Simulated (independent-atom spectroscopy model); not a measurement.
# BaAg₂SnS₄: photoelectron survey

Material: BaAg₂SnS₄, density 5.026 g/cm³ (from a cell in the Crystallography Open Database). Simulated without chemical shifts from Dirac-Slater cross sections, dipole angular factors and TPP-2M paths; analyser transmission is flat. The TPP-2M gap parameter is set to 0, which shortens the paths if the solid is an insulator. Listed are full shells bound by more than 14 eV, with kinetic energy above 150 eV and area above 1 % of the strongest (a doublet is listed only if both partners pass the cuts on binding and kinetic energy, and then whole if its stronger partner passes 1 %); Auger lines and the 2s levels of N, O and F are left out, and shallow levels are bands in real solids.

Input settings:

```yaml
task: "xps"
elements: ["Ba", "Ag", "Sn", "S"]
counts: [1, 2, 1, 4]
density: 5.026   # g/cm^3
photon_energy: 1486.7   # eV
source_analyser_angle: 45   # deg
valence_electrons: 52
tpp_gap_parameter: 0.0   # eV
```

Conditions: photon energy 1486.7 eV, 45° between source and analyser.

| binding energy (eV) | assignment | relative intensity |
| --- | --- | --- |
| 14.8 | Ba 5p3/2 | 2.2 |
| 17.0 | Ba 5p1/2 | 1.1 |
| 23.9 | Sn 4d5/2 | 9.1 |
| 24.9 | Sn 4d3/2 | 6.3 |
| 30.3 | Ba 5s | 1.1 |
| 58.3 | Ag 4p3/2 | 14.6 |
| 63.7 | Ag 4p1/2 | 7.5 |
| 83.6 | Sn 4p | 14.0 |
| 89.9 | Ba 4d5/2 | 19.2 |
| 92.6 | Ba 4d3/2 | 13.2 |
| 97.0 | Ag 4s | 6.4 |
| 137.1 | Sn 4s | 3.9 |
| 162.5 | S 2p3/2 | 24.0 |
| 163.6 | S 2p1/2 | 12.3 |
| 178.6 | Ba 4p3/2 | 13.6 |
| 192.0 | Ba 4p1/2 | 6.6 |
| 230.9 | S 2s | 26.6 |
| 253.5 | Ba 4s | 5.2 |
| 368.3 | Ag 3d5/2 | 100.0 |
| 374.0 | Ag 3d3/2 | 68.6 |
| 484.9 | Sn 3d5/2 | 63.6 |
| 493.2 | Sn 3d3/2 | 43.7 |
| 573.0 | Ag 3p3/2 | 62.9 |
| 603.8 | Ag 3p1/2 | 30.7 |
| 714.6 | Sn 3p3/2 | 32.4 |
| 719.0 | Ag 3s | 19.2 |
| 756.5 | Sn 3p1/2 | 15.2 |
| 780.5 | Ba 3d5/2 | 86.7 |
| 795.7 | Ba 3d3/2 | 59.2 |
| 884.7 | Sn 3s | 8.9 |
| 1063.0 | Ba 3p3/2 | 27.5 |
| 1137.0 | Ba 3p1/2 | 11.2 |
| 1293.0 | Ba 3s | 5.1 |
